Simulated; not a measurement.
## LiF with Ba replacing Li: Gradients around a point defect

Defect: Ba replacing Li, cell charge +1, 54 atoms; a supercell of LiF (rock salt type, Fm-3m) built from an entry of the Crystallography Open Database (COD), with the ions relaxed around the defect (PBE).

Space group Fm-3m (No. 225); a = 12.0840 Å.

| site | Wyckoff | site symmetry | x | y | z |
| --- | --- | --- | --- | --- | --- |
| Ba | 4a | m-3m | 0.0000 | 0.0000 | 0.0000 |
| Li2 | 48h | m.m2 | 0.1761 | 0.1761 | 0.0000 |
| Li5 | 32f | .3m | 0.3343 | 0.1657 | 0.1657 |
| Li15 | 24e | 4m.m | 0.5000 | 0.5000 | 0.3411 |
| F28 | 32f | .3m | 0.1652 | 0.1652 | 0.1652 |
| F30 | 24e | 4m.m | 0.5000 | 0.5000 | 0.1942 |
| F32 | 48i | m.m2 | 0.5000 | 0.3335 | 0.3335 |
| F41 | 4b | m-3m | 0.5000 | 0.5000 | 0.5000 |

One atom of each set is listed; the run and its k-mesh use a cell of 54 atoms with edges of 8.54, 8.54, 8.54 Å.

Computed with an electronic-structure code: DFT, PBE, plane waves and PAW, scalar-relativistic, 420 eV cutoff, Γ-centred 3×3×3 k-points, Fermi–Dirac smearing 0.01 eV, cell charge +1.

Conventions: |V_zz| ≥ |V_yy| ≥ |V_xx|, η = (V_xx − V_yy)/V_zz, C_Q = eQV_zz/h.

Moments used: Q(137Ba) = 236.0 mb; Q(7Li) = -40.10 mb. A dash for C_Q marks nuclei without such a moment.

Question: What gradients do the nuclei at and around the defect feel?

Answer: The run is not spin-polarised.

```csv
site,atoms alike,distance (Å),to the next image (Å),V_zz (10²¹ V/m²),η,C_Q (MHz)
Ba,1,0.00,8.54,0.00,–,0
F30,6,2.35,7.08,-2.68,0.00,–
Li2,12,3.01,5.54,0.15,0.52,-0.143
F28,8,3.46,6.06,0.46,0.00,–
Li15,6,4.12,6.34,-0.079,0.00,0.076
F32,12,4.50,4.50,-1.95,0.42,–
Li5,8,4.93,4.93,<0.005,–,≈0
F41,1,6.04,6.04,0.00,–,–
```

In the pure host every site is cubic and has no gradient, so all of these come from the defect and its images.

The impurity has 6 F at 2.35 Å.

The defect repeats with the cell of 54 atoms, so it feels its images. F32, Li5 and F41 lie about as near to a second image as to the first, so V_zz and η there (zeros too) aren't those beside a lone defect. The relaxation keeps the site symmetry m-3m of the start, so the impurity can't leave its site; a start off the site could end lower. A uniform background compensates the cell's charge. With these PAW files V_zz is typically within 2 to 3 % of all-electron values, but misses above 10 % occur on Li. The cell keeps the host's lattice, and with the defect in it the PBE pressure is 12 GPa (in a charged cell this depends on the convention for the mean potential).

The run behind this (54 atoms in its input) took 3.3 min of wall time on one thread of Arm Neoverse V1, with a peak memory of 1.1 GiB. Command: `dft run input.yaml --threads 1 --pin off --max-ram 3072MiB --backend cpu --events-out ev --progress --plain --runs-dir out`. The machine was shared, so the time is rough. The program was a development build.
